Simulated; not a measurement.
Na2TiF6: do the settings matter for the field gradients?

Cell: a Materials Project structure (computed, not necessarily an observed phase), taken as it stands.

Space group P-3m1 (No. 164); a = 9.4269, c = 4.5479 Å, γ = 120.00°.

```csv
site,Wyckoff,site symmetry,x,y,z
Na,6g,.2.,0.3423,0.3423,0.0000
Ti7,2d,3m.,0.6667,0.3333,0.4970
Ti9,1a,-3m.,0.0000,0.0000,0.0000
F10,6i,.m.,0.5716,0.4284,0.7325
F16,6i,.m.,0.7614,0.2386,0.2628
F19,6i,.m.,0.0971,0.9029,0.2215
```

One atom of each set is listed.

Reference run. The numbers come from a DFT calculation (PBE, plane waves and PAW, scalar-relativistic, 420 eV cutoff, Γ-centred 3×3×5 k-points, Fermi–Dirac smearing 0.02 eV).

Q: The input is changed as follows: `hamiltonian.hubbard`: not typed → {sites: [{species: Ti, l: d, u_eff: 20.0}]}; `scf.max_iter`: not typed → 100. What happens to V_zz (10²¹ V/m²) and η?

A: 

| site | V_zz reference | η reference | V_zz changed | η changed |
| --- | --- | --- | --- | --- |
| Na | 0.31 | 0.91 | -0.33 | 0.82 |
| Ti7 | 0.54 | 0.00 | 0.69 | 0.00 |
| Ti9 | 3.07 | 0.00 | 3.35 | 0.00 |
| F10 | 5.66 | 0.24 | 9.08 | 0.18 |
| F16 | 5.34 | 0.35 | 8.93 | 0.26 |
| F19 | 4.21 | 0.04 | 7.81 | 0.06 |

The largest change of V_zz along a kept axis is on F19, from 4.21 to 7.81. In per cent, |V_zz| changes by +9 to +28 on Ti, +60 to +85 on F (all sites that start above 0.5). On Na the largest principal value lies along another axis in the second run, so the two V_zz can't be compared directly. At these positions the changed run has forces up to 1.4 eV/Å, so its atoms aren't at their own equilibrium. Its pressure is 12 GPa, against 4 GPa in the reference run. SCF iterations: 8 and 11. The changed input holds an enormous U, so its numbers aren't properties of the crystal.

Timing: of two timed runs behind this (inputs of 27 atoms), the shorter needed 19 s of wall time and the longer 27 s, on one thread of AMD EPYC 9R45 (Zen 5). Launch command: `dft run input.yaml --threads 1 --pin off --max-ram 2560MiB --backend cpu --events-out ev --progress --plain --runs-dir out`. The hosts were shared, so the times are rough. The program was a development build.
